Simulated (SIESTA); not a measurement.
The system is CrN.

```xyz
2
Lattice="0.0000 2.1999 2.1999 2.1999 0.0000 2.1999 2.1999 2.1999 0.0000" Properties=species:S:1:pos:R:3 pbc="T T T"
Cr    3.2998    3.2998    3.2998
N     0.0000    0.0000    0.0000
```

The cell comes from a database or a generator and needn't be the stable form of this composition.

Base run:

| Item | Value |
| --- | --- |
| Program | SIESTA 5.4.2 |
| Functional | PBEsol |
| Potentials or basis | PseudoDojo 0.4 standard (PBEsol files) |
| Basis | DZP (energy shift 0.003 Ry; two zetas on semicore shells) |
| Grid cutoff | 800 Ry |
| Energy shift | 0.003 Ry |
| k mesh | 10 × 10 × 10 |
| Occupations | fermi-dirac, width 0.05 eV |
| Spin | collinear spin, zero start |
| Starting moments | [0.0, 0.0] μB |

Its results: band gap on the k mesh none (metal or under the smearing width); pressure -18.6 GPa; net moment 0.00 μB per cell.

The run is repeated on the same cell with these changes: spin from collinear spin, zero start to collinear spin, ferromagnetic start; moments at the start from [0.0, 0.0] to [3.0, 0.0]. What comes out?

Band gap on the k mesh none (metal or under the smearing width); pressure -8.1 GPa; net moment 1.91 μB per cell; site moments Cr +2.06; N -0.15 μB.

Caveats: the basis of atomic orbitals isn't converged, which shifts pressures, moduli and gaps; a cell with one magnetic atom can't hold antiferromagnetic order, which such compounds often take (some runs).

Of two timed runs behind this (PBEsol single point; inputs of 2 atoms), the shorter needed 2.2 min of wall time and the longer 3.5 min, on one thread of Arm Neoverse V1. Launch command: `siesta CrN.fdf > CrN.out 2>&1`. The hosts were shared with other jobs.
